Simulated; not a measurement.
The elements of this relaxed trial crystal are hidden behind letters.

```
lattice vectors (Å)
   8.1249    0.0000    0.0000
  -4.0624    7.0363    0.0000
   0.0000    0.0000    4.0248
fractional positions
X 0.8360 0.1640 0.5000
X 0.8360 0.6720 0.5000
X 0.3280 0.1640 0.5000
Z 0.0000 0.0000 0.0000
Q 0.0000 0.0000 0.5000
```

These are results of DFT PBE, scalar-relativistic, plane waves, PAW, not measurements. Cutoff 420 eV, Γ-centred 6×6×10 mesh (5-atom cell), Gaussian smearing of 0.10 eV, no spin polarisation.

| Quantity | Value |
| --- | --- |
| Space group | P-6m2 (No. 187) |
| Conventional cell | a = 8.125 Å, c = 4.025 Å |
| Volume per atom | 46.02 Å³ |
| Density | 3.30 g/cm³ |
| Energy over the elements | +0.08 eV/atom |
| Gap on the 6×6×10 mesh of the 5-atom cell | 0 eV (a metal) |

Energies are uncorrected and count from the elements' standard states at the same level.

Q: X is a lanthanide, Z is a p-block element of period 3 and Q is a p-block element of period 2. Which elements are they?

A: X = La, Z = Al, Q = N, so the formula is La3AlN. Density times volume gives a mean mass of 3.30 × 46.02/1.6605 = 91.5 u per atom, and this set has 91.5 u. Around La lie 1 N at 2.31 Å, 2 Al at 3.06 Å and 6 La at 4.00–4.13 Å; around Al lie 2 N at 2.01 Å and 6 La at 3.06 Å; N has 2 Al at 2.01 Å and 3 La at 2.31 Å. Other sets within the hints have nearly the same mass, so mass alone doesn't settle it; this one was computed.

The cell is a metal run without spin; a magnetic state may lie lower. A structure relaxed within its symmetry needn't be a true minimum. Another cell of La3AlN relaxed alike, in Pm-3m (a Materials Project cell), lies 0.83 eV/atom lower, so this cell isn't the stable form at this level.

Wall time of the runs with 5 atoms in the input, where recorded: PBE single point, 17 s; PBE cell relaxation (3 runs), 2.2 to 7.2 min each. They ran on one thread of Intel Xeon at 2.5 GHz (Skylake/Cascade Lake). Launch command: `dft run input.yaml --threads 1 --pin off --max-ram 2560MiB --backend cpu --events-out ev --progress --plain --runs-dir out`. This isn't a like-for-like benchmark. The hosts were shared with other jobs. The program was a development build.
